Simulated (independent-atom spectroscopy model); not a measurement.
**BaGaSnH: electron backscattering and penetration**

Material: BaGaSnH, density 5.478 g/cm³ (from a cell in the Crystallography Open Database). Simulated by single-scattering Monte Carlo in a thick homogeneous target (6000 tracks per energy, so values carry statistical noise): Dirac partial-wave elastic cross sections of free atoms and continuous slowing down by the Joy-Luo formula, without straggling or secondary electrons. Tracks are followed down to 3 % of the beam energy or 100 eV, whichever is larger.

Beam tilt 0° from the normal.

```
beam (keV)  backscatter coefficient  mean exit energy / beam energy  depth holding 99 % of tracks (nm)  median deposition depth (nm)  radius holding 90 % of exits (nm)
         2                     0.36                            0.72                                 59                            17                                 25
        25                     0.39                            0.73                               2500                           740                               1400
        30                     0.40                            0.74                               3400                           990                               1900
```

Run: 2.4 s of CPU time on 1 thread of Intel(R) Xeon(R) Processor @ 2.60GHz (shared host), peak memory 0.87 GiB.
